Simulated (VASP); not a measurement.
# MgTe: convergence, self-consistent run

MgTe, F-43m (no. 216), 2 atoms in the cell. R2SCAN, spin-orbit coupling; PAW potentials Te, Mg (PBE set). VASP 6.6.1.

Wanted: energy within 0.2 meV/atom; levels at the zone centre within 0.003 eV.

What the run is for: comparing ways to start.

Levels at the zone centre: counted from the valence top at that point.

POSCAR:
```
MgTe
1.0
    0.0000000000      3.2319988239      3.2319988239
    3.2319988239      0.0000000000      3.2319988239
    3.2319988239      3.2319988239      0.0000000000
Te Mg
1 1
Direct
    0.2500000000      0.2500000000      0.2500000000
    0.0000000000      0.0000000000      0.0000000000
```

## How the run starts

| How the run starts | Energy less reference (meV/atom) | Levels at the zone centre, largest deviation (eV) | Time (s) |
|---|---|---|---|
| from scratch: 17 SCF iterations | 0.00 | 0.0000 | 228 |
| density without spin-orbit coupling (CHGCAR): 17 + 7 SCF iterations (time of both runs) | 0.01 | 0.0011 | 125 |

## Question

For each series: keep the first row unless others stay within half of the tolerance and take at least 30 % less time, and then take the fastest.

## Answer

- How the run starts: density without spin-orbit coupling (CHGCAR): 17 + 7 SCF iterations (time of both runs)

## All choices together

| Input | Energy less reference (meV/atom) | Levels at the zone centre, largest deviation (eV) | Time (s) |
|---|---|---|---|
| chosen settings | 0.01 | 0.0011 | 125 |
| reference settings throughout | 0.00 | 0.0000 | 228 |

The tolerance is met.

Values of the reference run: Levels at the zone centre: 0, 0, 0, 0, 2.835, 2.835 eV from the valence top at Gamma.

## The input

INCAR.step1:
```
ALGO = Normal ; EDIFF = 1E-6
EFERMI = MIDGAP ; ENCUT = 440
GGA_COMPAT = False ; ISMEAR = 0
LASPH = True ; LCHARG = True
LMIXTAU = True ; LREAL = False
LWAVE = True ; METAGGA = R2SCAN
NELM = 120 ; PREC = Accurate
SIGMA = 0.03
```

INCAR.step2, as INCAR.step1 but for:
```
- LCHARG = True
- LWAVE = True
- NELM = 120
+ ICHARG = 1
+ ISIF = 2
+ ISTART = 0
+ LCHARG = False
+ LORBIT = 11
+ LSORBIT = True
+ LWAVE = False
+ MAGMOM = 0 0 0 0 0 0
+ NELM = 200
```

KPOINTS:
```
k-points
0
Gamma
  7 7 7
```

Commands (each step's output is kept before the next begins):
```
cat potpaw_PBE.64/Te/POTCAR potpaw_PBE.64/Mg/POTCAR > POTCAR
cp INCAR.step1 INCAR
mpirun -np 1 vasp_std > vasp.out
cp INCAR.step2 INCAR
mpirun -np 1 vasp_ncl > vasp.out
```

The chosen input took VASP 6.6.1 125 s on 1 core (AMD EPYC 9R45 (Zen 5)), a shared host.
